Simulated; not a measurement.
## La₃Ni₂B₂N₃, settings compared

Launch command:

```bash
dft run input.yaml --threads 1 --pin off --max-ram 2560MiB --backend cpu --events-out ev --progress --plain --runs-dir out
```

Input:

```yaml
crystal:
  lattice:
    - [-1.84721776, 1.84721776, 10.23645877]
    - [1.84721776, -1.84721776, 10.23645877]
    - [1.84721776, 1.84721776, -10.23645877]
  atoms:
    - { symbol: Ni, position: [0.25, 0.75, 0.5] }
    - { symbol: Ni, position: [0.75, 0.25, 0.5] }
    - { symbol: La, position: [0.628, 0.628, 0.0] }
    - { symbol: La, position: [0.372, 0.372, 0.0] }
    - { symbol: "N", position: [0.133, 0.133, 0.0] }
    - { symbol: "N", position: [0.867, 0.867, 0.0] }
    - { symbol: "N", position: [0.5, 0.5, 0.0] }
    - { symbol: La, position: [0.0, 0.0, 0.0] }
    - { symbol: B, position: [0.221, 0.221, 0.0] }
    - { symbol: B, position: [0.779, 0.779, 0.0] }
  symmetry: { tolerance: 0.0003 }
kpoints:
  mp_grid: { grid: [7, 7, 7], shift: [0, 0, 0] }
magnetization:
  spin_polarized: false
scf:
  occupations: { method: fermi_dirac }
hamiltonian:
  pseudopotentials: { kind: paw }
  xc: r2scan
basis:
  ecutwfc: 500
output:
  forces: true
  stress: true
  eigenvalues: true
```

Origin of the cell: a database entry, scaled a little.

The smearing width isn't typed, so it takes its default of 0.1 eV.

Output of this run (shortened):

```
basis.fft_grid_basis auto: the FFT boxes are laid along the combinations [[1, 0, 1], [0, 1, 1], [0, 0, 1]] of the cell's own vectors, 3.694, 3.694 and 10.565 Å long. The dense box has 27×27×80 points. […]
Pseudopotentials: kind: paw
Pseudopotential: Ni, paw, valence charge 18, recommended cutoff 500 eV (meta_gga), Ni.paw
Pseudopotential: La, paw, valence charge 11, recommended cutoff 500 eV (meta_gga), La.paw
Pseudopotential: N, paw, valence charge 5, recommended cutoff 500 eV (meta_gga), N.paw
Pseudopotential: B, paw, valence charge 3, recommended cutoff 500 eV (meta_gga), B.paw
Functional definition: r2SCAN
  exchange = r2scan_x(k0 = k0, k1 = k1, a1 = a1)
  correlation = r2scan_c
Crystal: 10 atoms, lattice volume = 139.716 Å³
Basis set: ecut = 500 eV, 3593 PW (Γ), FFT grids on a1+a3, a2+a3, a3, exchange–correlation on 108×108×320 points (64 copies of the dense FFT grid, shifted against one another)
[… 16 lines left out …]
Initial density: superposition of atomic densities (neutral atoms: chi_scale 0, normalization atom), corrected by the library's trained network
Functional: x = r2scan, c = r2scan; τ floored in thin density (d = 2e-4 eV/Å³)
SCF iter   1: F=—  HF=-31961.095444 eV  Δρ=3.36e-2  dr2=2.17e0  dr2_τ=5.09e-1  defer=7
SCF iter   2: F=—  HF=-31961.556641 eV  Δρ=4.45e-2  dr2=1.80e0  dr2_τ=1.46e-2  defer=38
SCF iter   3: F=—  HF=-31961.364547 eV  Δρ=6.33e-3  dr2=1.74e-1  dr2_τ=1.26e-3  defer=37
SCF iter   4: F=—  HF=-31961.338981 eV  Δρ=4.41e-3  dr2=1.76e-2  dr2_τ=7.30e-4  defer=18
SCF iter   5: F=—  HF=-31961.340919 eV  Δρ=1.74e-3  dr2=1.70e-2  dr2_τ=3.98e-4  defer=18
[… 2 lines left out …]
SCF iter   8: F=—  HF=-31961.339283 eV  Δρ=6.13e-4  dr2=7.64e-4  dr2_τ=4.13e-6  defer=18
SCF iter   9: F=—  HF=-31961.339234 eV  Δρ=5.12e-5  dr2=3.31e-6  dr2_τ=6.54e-8  defer=18
SCF iter  10: F=—  HF=-31961.339236 eV  Δρ=1.48e-5  dr2=5.45e-7  dr2_τ=1.90e-8  defer=18
SCF iter  11: F=—  HF=-31961.339236 eV  Δρ=1.04e-5  dr2=2.46e-7  dr2_τ=1.97e-9  defer=18
SCF iter  12: F=-31961.339236 eV  HF=-31961.339236 eV  Δρ=5.41e-6  dr2=5.33e-8  dr2_τ=2.18e-10
SCF 1 converged in 12 iterations: F = -31961.339236 eV  dr2 = 5.33e-8
SCF converged after 12 iterations
Free energy (F): -31961.339236 eV
Harris-Foulkes:  -31961.339236 eV  (|F-HF|=4.81e-8)
Internal energy: -31961.257727 eV  (E = F + TS)
E sigma→0 (E₀):  -31961.298481 eV
Entropy (-TS):   -0.081509 eV (-8.151 meV/atom)
Fermi energy:    14.256283 eV
--- Per-component energies (eV) ---
  E_band       = -681.948535
  E_kinetic    = 1637.219160
  E_local      = -15169.990254  (includes V_loc(G=0)·N_el)
  E_nonlocal   = 1720.782805
  E_hartree    = 6751.765624
  E_xc         = -802.146235
  E_vxc        = -1061.153973  (∫ρ·V_xc dr)
  E_paw        = -20147.553967  (= ΣΔE_a)
  E_vpaw       = -1373.698533  (= ΣTr[D̂ρ^β])
  E_aug_tail   = 0.000517  (compensation charges beyond the density's cutoff)
  E_vtau       = 61.394323  (kinetic-family band-sum trace: ∫τ·v_τ [+ j·A + Jᵃ·Aᵃ] dr)
  E_ewald      = -5950.815199
  E_core_change = -0.520178  (= ΣΔE_core)
  E_smearing   = -0.081509  (= −TS)
  Σ components = -31961.339236   (vs F -31961.339236, Δ=0.00e0)
--- Forces (eV/Å), atoms counted from 1 ---
  atom   1  Ni     0.000000     0.000000     0.000000
[… 4 lines left out …]
  atom   6  N      0.000000    -0.000000    -0.632045
  atom   7  N     -0.000000     0.000000    -0.000000
  atom   8  La     0.000000     0.000000     0.000000
  atom   9  B     -0.000000    -0.000000    -4.231308
  atom  10  B      0.000000    -0.000000     4.231308
  max |Σ_I F_I| component: 3.25e-18 eV/Å
--- Stress (GPa, compression-positive) ---
        9.329138      -0.000000      -0.000000
       -0.000000       9.329138      -0.000000
       -0.000000      -0.000000      -6.041021
  P = ⅓ Tr σ = 4.2058 GPa (42.058 kbar)
```

The same input was run again with these changes:

1. `hamiltonian.pseudopotentials` { kind: paw } → { kind: nc }
2. `hamiltonian.xc` r2scan → lda; `scf.algorithm` default → direct_min
3. `hamiltonian.pseudopotentials` { kind: paw } → { kind: nc, accuracy: standard }
4. `hamiltonian.xc` r2scan → pbe

| run | end | SCF iterations | P (GPa) | max force component (eV/Å) | moment (μB) | ΔE(σ→0) (meV/atom) |
| --- | --- | --- | --- | --- | --- | --- |
| base | converged | 12 | 4.21 | 4.231 | – | 0 |
| 1 | converged | 15 | 6.25 | 2.966 | – | – |
| 2 | converged | 9 | -3.53 | 4.187 | – | – |
| 3 | converged | 13 | 0.49 | 3.214 | – | – |
| 4 | converged | 9 | 5.63 | 4.304 | – | – |

Energies are compared only where functional, datasets, charge and starting cell are the same.

Caveats of the base run: no spin polarisation, so a magnetic state may lie lower; no spin-orbit coupling, though heavy elements are present; the database entry stands far from equilibrium and may be faulty; the k mesh is coarse if the cell is a metal.

Run 1: the cutoff lies below the datasets' advice.
Run 3: the cutoff lies below the datasets' advice; the norm-conserving files were made for PBE, not for this functional.

The base run ran for 38 s of wall time on 1 CPU thread(s) of a shared host, from the program's own first density.
